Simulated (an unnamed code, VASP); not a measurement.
GeS: VASP beside the unnamed code

```
Ge S
1.0
     1.91590   -5.30763    0.00000
     1.91590    5.30763    0.00000
     0.00000    0.00000    3.81993
Ge S
2 2
Direct
  0.86912 0.13088 0.25000
  0.13088 0.86912 0.75000
  0.64450 0.35550 0.25000
  0.35550 0.64450 0.75000
```

Measurements of this composition are mostly on another form, of space group No. 62.

Alike in both runs: functional PBE; dispersion D3(BJ); k mesh 10 × 10 × 10; occupations gaussian, width 0.02 eV; no spin polarisation.

The unnamed code relaxed the structure, and its values are those at the end. VASP's run is a single point on that final structure, the one shown.

|  | VASP | unnamed code |
| --- | --- | --- |
| version | VASP 6.6.1 | unnamed code |
| potentials or method | VASP PAW PBE potentials, release 64 (Ge_d, S) | scalar-relativistic, plane waves, PAW |
| plane-wave cutoff (eV) | 520 | 420 |
| valence electrons in the cell | 40 | 40 |

```csv
,VASP,unnamed code,unnamed code less VASP
gap on the k mesh at the Fermi level (eV),0.34,0.35,+0.005
least direct gap on the mesh (eV),1.09,1.10,+0.006
pressure (GPa),-0.1,0.0,+0.09
rms of the force components (eV/Å),0.004,0.001,-0.0030
```

The functional is the same, so the differences come from potentials, cutoffs and numerics. The unnamed code warned: «dispersion_switch_in_reach».

A k mesh can miss the band edges.

How long it took:

|  | VASP | unnamed code |
| --- | --- | --- |
| wall time | not given | 42 s |
| run on | 1 core | 4 threads |
| processor | Intel Xeon Platinum 8488C (Sapphire Rapids) | Arm Neoverse V1 |
| launch command | `mpirun -np 1 vasp_std > vasp.out` | `dft run input.yaml --threads 4 --pin off --max-ram 9216MiB --backend cpu --events-out ev --progress --plain --runs-dir out` |

Each run was timed once on a shared host, so it is rough. The unnamed code's time covers its whole relaxation, of 7 steps. The unnamed code was a development build. These times show the scale of the cost.
